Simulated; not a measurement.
# Mo: a single-point run

Wanted: a converged single-point run for Mo, and a check of what comes out.

The COD entry's cell or inner coordinates are ideal or old and differ from later refinements, so a difference from it is no clean test against experiment.

Computed with an electronic-structure code (DFT, PBE, all-electron LAPW, scalar-relativistic, unless a step's input says otherwise).

**1. The structure to begin with**

The structure is cubic, space group Im-3m (No. 229). Conventional cell: a = 3.121 Å, b = 3.121 Å, c = 3.121 Å, α = 90.00°, β = 90.00°, γ = 90.00°. Around Mo (site symmetry m-3m) lie 8 Mo at 2.70 Å.

As a file:

```
Mo
1.0
    -1.56046    1.56046    1.56046
     1.56046   -1.56046    1.56046
     1.56046    1.56046   -1.56046
Mo
1
Direct
  0.00000 0.00000 0.00000
```

**2. Input and run**

Input file input.yaml:

```yaml
crystal:
  lattice:
    - [-1.5604560581, 1.5604560581, 1.5604560581]
    - [1.5604560581, -1.5604560581, 1.5604560581]
    - [1.5604560581, 1.5604560581, -1.5604560581]
  atoms:
    - { symbol: Mo, position: [0.0, 0.0, 0.0] }
kpoints:
  mp_grid: { grid: [16, 16, 16] }
scf:
  occupations: { method: fermi_dirac, width: 2.0 }
  max_iter: 100
hamiltonian:
  xc: pbe
  pseudopotentials: { kind: all_electron, lapw: { basis_error: 0.001 } }
output:
  forces: true
  stress: true
  eigenvalues: true
```

Command:

```
$ dft run input.yaml --threads 1 --pin off --max-ram 2048MiB --backend cpu --events-out ev --progress --plain --runs-dir out
```

Q: Will this input give a usable result? If not, why, and what should change?

The program finished normally. It gives a pressure of 73 GPa, which is large; a structure far from rest gives such values too, whatever the setting.

The suspect setting: scf.occupations.width is 2.0. The width is far wider than usual, so occupations near the Fermi level are blurred and the entropy term grows. A Fermi-Dirac width of 2 eV is an electron temperature of 23200 K.

Run again and compare: set scf.occupations.width to 0.05.

Timing: of two timed runs behind this, the shorter took 6.3 s of wall time and the longer 9.3 s, on one thread of Intel Xeon 6975P-C (Granite Rapids). The hosts were shared, and the program was a development build.
